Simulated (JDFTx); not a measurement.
# TaP (I4_1md) in JDFTx: single point with PBEsol

Aim: the single point of TaP with PBEsol.

Program: JDFTx 1.7.0 (patched build). These are calculated values, not measurements. Logs are shortened: lines on timing, memory, paths and dates and some standing lists are left out, and cuts for length are marked. The log counts tension as positive stress, the text compression.

## Step 1: Starting point

It takes space group I4_1md (No. 109, tetragonal). The conventional cell has a = 3.325 Å, b = 3.325 Å, c = 11.401 Å, α = 90.00°, β = 90.00°, γ = 90.00°. Ta (site symmetry 2mm) is surrounded by 6 P at 2.53 to 2.54 Å. Around P (site symmetry 2mm) lie 6 Ta at 2.53 to 2.54 Å.

The cell is a database's computed one.

## Step 2: Single point, PBEsol

File TaP.in:

```
lattice \
   -3.1416689263     3.1416689263     3.1416689263 \
    3.1416689263    -3.1416689263     3.1416689263 \
   10.7727551424    10.7727551424   -10.7727551424
coords-type Lattice
ion Ta     0.7495844200     0.7495844200     0.0000000000 1
ion Ta     0.4995844200     0.9995844200     0.5000000000 1
ion P      0.1664175700     0.1664175700     0.0000000000 1
ion P      0.9164175700     0.4164175700     0.5000000000 1

ion-species pseudo/Ta.upf
ion-species pseudo/P.upf
elec-cutoff 29 232
elec-ex-corr gga-PBEsol
kpoint-folding 11 11 11
elec-smearing Gauss 0.00091873305
elec-n-bands 25
electronic-SCF nIterations 100 energyDiffThreshold 1e-09
electronic-minimize nIterations 30 energyDiffThreshold 1e-7
converge-empty-states yes
forces-output-coords Cartesian

dump-name run.$VAR
dump End Ecomponents EigStats BandEigs Kpoints Forces Stress
```

Potentials or basis: PseudoDojo-SR-PBEsol-0.4.1-standard with smoothed tails.

Command:

```console
> jdftx -c 1 -i TaP.in -o TaP.out
```

What it wrote:

```text
*************** JDFTx 1.7.0 (patched build) ***************

Input parsed successfully to the following command list (including defaults):
[... the input with its defaults ...]

---------- Setting up symmetries ----------

Non-trivial transmission matrix:
[   1   0   0  ]
[   0   1   0  ]
[   1   1   1  ]
with reduced lattice vectors:
[      0.000000      6.283338      3.141669  ]
[      6.283338     -0.000000      3.141669  ]
[      0.000000      0.000000    -10.772755  ]

Found 16 point-group symmetries of the bravais lattice
Found 8 space-group symmetries with basis
Applied RMS atom displacement 2.86609e-16 bohrs to make symmetries exact.

---------- Initializing the Grid ----------
R =
[     -3.14167      3.14167      3.14167  ]
[      3.14167     -3.14167      3.14167  ]
[      10.7728      10.7728     -10.7728  ]
unit cell volume = 425.312
G =
[ 4.81949e-17   0.999976   0.291624  ]
[   0.999976 4.81949e-17   0.291624  ]
[   0.999976   0.999976 1.09922e-17  ]
Minimum fftbox size, Smin = [  80  80  80  ]
Chosen fftbox size, S = [  80  80  80  ]

---------- Initializing tighter grid for wavefunction operations ----------
R =
[     -3.14167      3.14167      3.14167  ]
[      3.14167     -3.14167      3.14167  ]
[      10.7728      10.7728     -10.7728  ]
unit cell volume = 425.312
G =
[ 4.81949e-17   0.999976   0.291624  ]
[   0.999976 4.81949e-17   0.291624  ]
[   0.999976   0.999976 1.09922e-17  ]
Minimum fftbox size, Smin = [  60  60  60  ]
Chosen fftbox size, S = [  60  60  60  ]

---------- Exchange Correlation functional ----------
Initalized PBEsol GGA exchange.
Initalized PBEsol GGA correlation.

---------- Setting up pseudopotentials ----------
Width of ionic core gaussian charges (only for fluid interactions / plotting) set to 0

Reading pseudopotential file 'pseudo/Ta.upf':
  'Ta' pseudopotential, 'PBESOL' functional
  Generated using ONCVPSP code by D. R. Hamann
  13 valence electrons, 4 orbitals, 8 projectors, 1001 radial grid points, with lMax = 3
    5S    l: 0   occupation:  2.0   eigenvalue: -2.683866
    5P    l: 1   occupation:  6.0   eigenvalue: -1.448529
    5D    l: 2   occupation:  3.0   eigenvalue: -0.133056
    6S    l: 0   occupation:  2.0   eigenvalue: -0.201047
  Core radius for overlap checks: 2.22 bohrs.

Reading pseudopotential file 'pseudo/P.upf':
  'P' pseudopotential, 'PBESOL' functional
  Generated using ONCVPSP code by D. R. Hamann
  5 valence electrons, 2 orbitals, 6 projectors, 1001 radial grid points, with lMax = 2
    3S    l: 0   occupation:  2.0   eigenvalue: -0.511448
    3P    l: 1   occupation:  3.0   eigenvalue: -0.201377
  Core radius for overlap checks: 1.66 bohrs.

Initialized 2 species with 4 total atoms.

Folded 1 k-points by 11x11x11 to 1331 k-points.

---------- Setting up k-points, bands, fillings ----------
Adding inversion symmetry to k-mesh for non-inversion-symmetric unit cell.
Reduced to 126 k-points under symmetry.
Computing the number of bands and number of electrons
Calculating initial fillings.
nElectrons:  36.000000   nBands: 25   nStates: 126

----- Setting up reduced wavefunction bases (one per k-point) -----
average nbasis = 3172.730 , ideal nbasis = 3172.478

---------- Setting up ewald sum ----------
Optimum gaussian width for ewald sums = 2.522823 bohr.
Real space sum over 1815 unit cells with max indices [  5  5  7  ]
Reciprocal space sum over 4913 terms with max indices [  8  8  8  ]

---------- Allocating electronic variables ----------
Initializing wave functions:  linear combination of atomic orbitals
Ta pseudo-atom occupations:   s ( 2 2 )  p ( 6 )  d ( 3 )
P pseudo-atom occupations:   s ( 2 )  p ( 3 )
	FillingsUpdate:  mu: +0.598720447  nElectrons: 36.000000
LCAOMinimize: Iter:   0  F: -131.4344842233034001  |grad|_K:  7.248e-04  alpha:  1.000e+00
	FillingsUpdate:  mu: +0.611521823  nElectrons: 36.000000
LCAOMinimize: Iter:   1  F: -131.4456483037932628  |grad|_K:  6.217e-05  alpha:  3.667e-01  linmin: -3.553e-01  cgtest:  7.904e-01
LCAOMinimize: Encountered beta<0, resetting CG.
[... 5 lines of inner loops ...]
LCAOMinimize: Iter:   4  F: -131.4457712928717399  |grad|_K:  1.167e-07  alpha:  8.222e-01  linmin: -9.990e-03  cgtest:  5.598e-04
	FillingsUpdate:  mu: +0.612244960  nElectrons: 36.000000
LCAOMinimize: Iter:   5  F: -131.4457712934610356  |grad|_K:  3.443e-08  alpha:  8.151e-01  linmin: -1.016e-03  cgtest: -3.450e-03
LCAOMinimize: Converged (|Delta F|<1.000000e-06 for 2 iters).

-------- Electronic minimization -----------
Will mix electronic density at each iteration.
	FillingsUpdate:  mu: +0.612244960  nElectrons: 36.000000
	FillingsUpdate:  mu: +0.589171211  nElectrons: 36.000000
SCF: Cycle:  0   F: -131.621207594828661   dF: -1.754e-01   |Residual|: 1.024e-01   |deigs|: 1.771e-02
	FillingsUpdate:  mu: +0.583006575  nElectrons: 36.000000
SCF: Cycle:  1   F: -131.628127565771138   dF: -6.920e-03   |Residual|: 5.454e-02   |deigs|: 1.153e-02
	FillingsUpdate:  mu: +0.578282950  nElectrons: 36.000000
SCF: Cycle:  2   F: -131.629321334010172   dF: -1.194e-03   |Residual|: 9.451e-03   |deigs|: 9.150e-03
	FillingsUpdate:  mu: +0.579636816  nElectrons: 36.000000
SCF: Cycle:  3   F: -131.629410897652463   dF: -8.956e-05   |Residual|: 4.728e-03   |deigs|: 2.832e-03
	FillingsUpdate:  mu: +0.579316282  nElectrons: 36.000000
SCF: Cycle:  4   F: -131.629437193665865   dF: -2.630e-05   |Residual|: 2.120e-03   |deigs|: 6.670e-04
	FillingsUpdate:  mu: +0.579144400  nElectrons: 36.000000
SCF: Cycle:  5   F: -131.629444466448774   dF: -7.273e-06   |Residual|: 3.253e-04   |deigs|: 3.647e-04
	FillingsUpdate:  mu: +0.579174808  nElectrons: 36.000000
SCF: Cycle:  6   F: -131.629445188633014   dF: -7.222e-07   |Residual|: 1.066e-04   |deigs|: 6.443e-05
	FillingsUpdate:  mu: +0.579179045  nElectrons: 36.000000
SCF: Cycle:  7   F: -131.629445383881063   dF: -1.952e-07   |Residual|: 3.516e-05   |deigs|: 1.046e-05
	FillingsUpdate:  mu: +0.579177137  nElectrons: 36.000000
SCF: Cycle:  8   F: -131.629445469406761   dF: -8.553e-08   |Residual|: 1.360e-05   |deigs|: 1.507e-05
	FillingsUpdate:  mu: +0.579178794  nElectrons: 36.000000
SCF: Cycle:  9   F: -131.629445497481385   dF: -2.807e-08   |Residual|: 7.334e-06   |deigs|: 8.436e-06
	FillingsUpdate:  mu: +0.579179496  nElectrons: 36.000000
SCF: Cycle: 10   F: -131.629445512458375   dF: -1.498e-08   |Residual|: 3.600e-06   |deigs|: 1.145e-05
	FillingsUpdate:  mu: +0.579179782  nElectrons: 36.000000
SCF: Cycle: 11   F: -131.629445516862461   dF: -4.404e-09   |Residual|: 1.389e-06   |deigs|: 6.471e-06
	FillingsUpdate:  mu: +0.579179603  nElectrons: 36.000000
SCF: Cycle: 12   F: -131.629445520039724   dF: -3.177e-09   |Residual|: 1.499e-06   |deigs|: 1.890e-05
	FillingsUpdate:  mu: +0.579179676  nElectrons: 36.000000
SCF: Cycle: 13   F: -131.629445520740632   dF: -7.009e-10   |Residual|: 9.118e-07   |deigs|: 9.714e-06
	FillingsUpdate:  mu: +0.579179687  nElectrons: 36.000000
SCF: Cycle: 14   F: -131.629445521268593   dF: -5.280e-10   |Residual|: 1.089e-06   |deigs|: 1.198e-05
SCF: Converged (|Delta E|<1.000000e-09 for 2 iters).

Setting wave functions to eigenvectors of Hamiltonian
Converging empty states (this may take a while): |deigs|: 5.186e-05

# Stress tensor in Cartesian coordinates [Eh/a0^3]:
[  0.000137999            0            0  ]
[            0  0.000137999            0  ]
[            0            0  0.000154952  ]

# Ionic positions in lattice coordinates:
ion Ta   0.749584420000000   0.749584420000000   0.000000000000000 1
ion Ta   0.499584420000000   0.999584420000000   0.500000000000000 1
ion P   0.166417570000000   0.166417570000000   0.000000000000000 1
ion P   0.916417570000000   0.416417570000000   0.500000000000000 1

# Forces in Cartesian coordinates:
force Ta  -0.000000000000000  -0.000000000000000  -0.000261177258223 1
force Ta   0.000000000000000  -0.000000000000000  -0.000261177258223 1
force P  -0.000000000000000   0.000000000000000   0.000260760934329 1
force P   0.000000000000000   0.000000000000000   0.000260760934329 1

# Energy components:
   Eewald =     -108.4535689640152611
       EH =       19.0551962840633173
     Eloc =      -71.8031085294533398
      Enl =       11.1531810755590115
      Exc =      -33.6441864194353499
 Exc_core =       12.5275294774976995
       KE =       39.5355336061275082
-------------------------------------
     Etot =     -131.6294234696564445
       TS =        0.0000220516121490
-------------------------------------
        F =     -131.6294455212685932

IonicMinimize: Iter:   0  F: -131.629445521268593  |grad|_K:  1.507e-04
IonicMinimize: None of the convergence criteria satisfied after 0 iterations.

#--- Lowdin population analysis ---
# oxidation-state Ta +0.203 +0.203
# oxidation-state P -0.054 -0.054

Dumping 'run.eigStats' ...
	eMin: -1.920568 at state 0 ( [ +0.000000 +0.000000 +0.000000 ] spin 0 )
	HOMO: +0.577078 at state 57 ( [ +0.090909 +0.454545 -0.454545 ] spin 0 )
	mu  : +0.579180
	LUMO: +0.579309 at state 57 ( [ +0.090909 +0.454545 -0.454545 ] spin 0 )
	eMax: +0.791500 at state 76 ( [ +0.090909 -0.181818 -0.454545 ] spin 0 )
	HOMO-LUMO gap: +0.002231
	Optical gap  : +0.002231 at state 57 ( [ +0.090909 +0.454545 -0.454545 ] spin 0 )
Done!
```

Wall time 29 min (1 thread of Intel Xeon Platinum 8375C at 2.90GHz (Ice Lake), shared host); peak memory 0.86 GiB.

Results:

```yaml
Free_energy: -3581.8197 eV
Pressure: -4.2 GPa
Largest_force: 0.013 eV/Å
Band_gap_on_the_k_mesh: none (metal or under the smearing width)
```

Forces on the atoms (eV/Å):
```
Ta   0.000  0.000 -0.013
Ta   0.000  0.000 -0.013
P    0.000  0.000  0.013
P    0.000  0.000  0.013
```

The run has no spin-orbit coupling, so splittings on Ta are missing.

## Step 3: The reference run

An earlier run on the cell as given: functional PBEsol; potentials or basis PseudoDojo-SR-PBEsol-0.4.1-standard with smoothed tails; cutoff 789 eV; density cutoff 6313 eV; k mesh 11 × 11 × 11; occupations fermi-dirac, width 0.05 eV; no spin polarisation.

- Pressure: -4.2 GPa
- Largest force: 0.012 eV/Å
- Band gap on the k mesh: none (metal or under the smearing width)
